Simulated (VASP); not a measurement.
# GaCuSe2 (P4/mmm) in VASP: further runs, part 2 of 2

VASP 6.6.1.

## 4. Single point, PBE0

POSCAR

```
GaCuSe2
1.0
    3.7744160000      0.0000000000      0.0000000000
    0.0000000000      3.7744160000      0.0000000000
    0.0000000000      0.0000000000      5.2658910000
Se Ga Cu
2 1 1
Direct
    0.5000000000      0.5000000000      0.0000000000
    0.0000000000      0.0000000000      0.5000000000
    0.5000000000      0.5000000000      0.5000000000
    0.0000000000      0.0000000000      0.0000000000
```

INCAR.step1

```
SYSTEM = GaCuSe2
PREC = Accurate
ENCUT = 350
EDIFF = 1E-5
ISMEAR = 0
SIGMA = 0.01
LREAL = .False.
LASPH = .True.
NELM = 100
ALGO = Normal
ISIF = 2
LWAVE = .True.
LCHARG = .False.
NBANDS = 26
NKRED = 1
GGA = PE
```

INCAR.step2

```
SYSTEM = GaCuSe2
PREC = Accurate
ENCUT = 350
EDIFF = 1E-6
ISMEAR = 0
SIGMA = 0.01
LREAL = .False.
LASPH = .True.
NELM = 100
ALGO = Normal
ISIF = 2
LWAVE = .False.
LCHARG = .False.
GGA = PE
LHFCALC = .True.
AEXX = 0.25
PRECFOCK = Fast
NBANDS = 26
NKRED = 1
ISTART = 1
```

KPOINTS

```
Automatic mesh
0
Gamma
  3 3 2
  0 0 0
```

Potentials or basis: VASP PAW PBE potentials, release 64 (Se, Ga_d, Cu).

The run is started by

```sh
$ cat potpaw_PBE.64/Se/POTCAR potpaw_PBE.64/Ga_d/POTCAR potpaw_PBE.64/Cu/POTCAR > POTCAR
$ cp INCAR.step1 INCAR
$ mpirun -np 1 vasp_std > vasp.out
$ cp INCAR.step2 INCAR
$ mpirun -np 1 vasp_std > vasp.out
```

OUTCAR:

```text
SYSTEM = GaCuSe2
   PREC = Accurate
   ENCUT = 350
   EDIFF = 1E-6
   ISMEAR = 0
   LREAL = .False.
   LASPH = .True.
   NELM = 100
   ISIF = 2
   GGA = PE
   LHFCALC = .True.
   AEXX = 0.25
   PRECFOCK = Fast
   NKRED = 1
   ISTART = 1

 Found      6 irreducible k-points:

 Following reciprocal coordinates:
            Coordinates               Weight
  0.000000  0.000000  0.000000      1.000000
  0.333333  0.000000  0.000000      4.000000
  0.333333  0.333333  0.000000      4.000000
[... 262 lines left out ...]
  FORCE on cell =-STRESS in cart. coord.  units (eV):
  Direction    XX          YY          ZZ          XY          YZ          ZX
  --------------------------------------------------------------------------------------
  -------------------------------------------------------------------------------------
  Total        1.0206231      1.0206231     -4.5582275      0.0000000      0.0000000      0.0000000
  in kB       21.7973953     21.7973953    -97.3498266      0.0000000      0.0000000      0.0000000
  external PRESSURE =     -17.9183453 kB  Pullay stress =       0.0000000 kB

 VOLUME and BASIS-vectors are now :
 -----------------------------------------------------------------------------
  energy-cutoff  :      350.00
  volume of cell :       75.02
      direct lattice vectors                 reciprocal lattice vectors
     3.774416000  0.000000000  0.000000000     0.264941649  0.000000000  0.000000000
     0.000000000  3.774416000  0.000000000     0.000000000  0.264941649  0.000000000
     0.000000000  0.000000000  5.265891000     0.000000000  0.000000000  0.189901386

 POSITION                                       TOTAL-FORCE (eV/Angst)
 -----------------------------------------------------------------------------------
      1.88721      1.88721      0.00000         0.000000      0.000000      0.000000
      0.00000      0.00000      2.63295         0.000000      0.000000      0.000000
      1.88721      1.88721      2.63295         0.000000      0.000000      0.000000
      0.00000      0.00000      0.00000         0.000000      0.000000      0.000000
 -----------------------------------------------------------------------------------
    total drift:                                0.000004      0.000003     -0.000000

  FREE ENERGIE OF THE ION-ELECTRON SYSTEM (eV)
  ---------------------------------------------------
  free  energy   TOTEN  =       -18.5919049362 eV

  energy  without entropy=      -18.5909062608  energy(sigma->0) =      -18.59140560
```

OSZICAR.step1:

```text
N       E                     dE             d eps       ncg     rms          rms(c)
DAV:   1     0.237221553711E+03    0.23722E+03   -0.13265E+04   314   0.148E+03
DAV:   2     0.921490244896E+01   -0.22801E+03   -0.21626E+03   344   0.349E+02
DAV:   3    -0.149219994223E+02   -0.24137E+02   -0.23327E+02   374   0.109E+02
DAV:   4    -0.158205975411E+02   -0.89860E+00   -0.89082E+00   400   0.211E+01
DAV:   5    -0.158467691262E+02   -0.26172E-01   -0.26157E-01   382   0.374E+00    0.118E+01
DAV:   6    -0.179666924300E+02   -0.21199E+01   -0.45668E+01   376   0.960E+01    0.110E+01
DAV:   7    -0.146524179294E+02    0.33143E+01   -0.80732E+00   370   0.562E+01    0.368E+00
DAV:   8    -0.144354146031E+02    0.21700E+00   -0.19369E+00   494   0.272E+01    0.158E+00
DAV:   9    -0.144323232006E+02    0.30914E-02   -0.29856E-01   484   0.789E+00    0.111E+00
DAV:  10    -0.144367080570E+02   -0.43849E-02   -0.83191E-02   406   0.630E+00    0.788E-01
DAV:  11    -0.144268852087E+02    0.98228E-02   -0.20442E-02   410   0.321E+00    0.282E-01
DAV:  12    -0.144254331658E+02    0.14520E-02   -0.28569E-03   478   0.832E-01    0.116E-01
DAV:  13    -0.144252515324E+02    0.18163E-03   -0.81937E-04   468   0.395E-01    0.360E-02
DAV:  14    -0.144252710037E+02   -0.19471E-04   -0.83705E-05   414   0.970E-02    0.244E-02
DAV:  15    -0.144252688650E+02    0.21387E-05   -0.79796E-06   208   0.314E-02
   1 F= -.14425269E+02 E0= -.14424649E+02  d E =-.123959E-02
```

Wall time 2 min (1 thread of Intel Xeon Platinum 8488C (Sapphire Rapids), shared host); peak memory 0.15 GiB.

The run converged, but some of its settings lie outside the range that counts as converged, so its numbers aren't taken as properties of the crystal.

What came out:

```yaml
Free_energy: -18.5919 eV
Pressure: -1.8 GPa
Band_gap_on_the_k_mesh: none (metal or under the smearing width)
```

Caveat: the k mesh is coarse (spacing up to 0.60 Å⁻¹), so the values aren't converged, least of all with exact exchange; the cutoff is under 1.25 times the usual one of these potentials, so pressure, stress and relaxed cells hold a basis-set (Pulay) error; the PAW data sets were made with another functional, which shifts forces and pressure a little; the run has no spin polarisation.

## 5. Single point, PBE0

POSCAR is that of step 4.

Changes to INCAR.step1 since step 4:

```diff
@@ -2,3 +2,3 @@
 PREC = Accurate
-ENCUT = 350
+ENCUT = 500
 EDIFF = 1E-5
```

Changes to INCAR.step2 since step 4:

```diff
@@ -2,3 +2,3 @@
 PREC = Accurate
-ENCUT = 350
+ENCUT = 500
 EDIFF = 1E-6
```

KPOINTS is that of step 4.

The run is started by

```sh
$ cat potpaw_PBE.64/Se/POTCAR potpaw_PBE.64/Ga_d/POTCAR potpaw_PBE.64/Cu/POTCAR > POTCAR
$ cp INCAR.step1 INCAR
$ mpirun -np 1 vasp_std > vasp.out
$ cp INCAR.step2 INCAR
$ mpirun -np 1 vasp_std > vasp.out
```

It took 2.9 min on 1 thread of Intel Xeon Platinum 8488C (Sapphire Rapids), shared host; peak memory 0.18 GiB.

These settings aren't checked as converged: the numbers below hold their error.

What came out:

```
Free energy            : -18.6016 eV
Pressure               : -1.7 GPa
Band gap on the k mesh : none (metal or under the smearing width)
```

Caveat: the k mesh is coarse (spacing up to 0.60 Å⁻¹), so the values aren't converged, least of all with exact exchange; the PAW data sets were made with another functional, which shifts forces and pressure a little; the run has no spin polarisation.
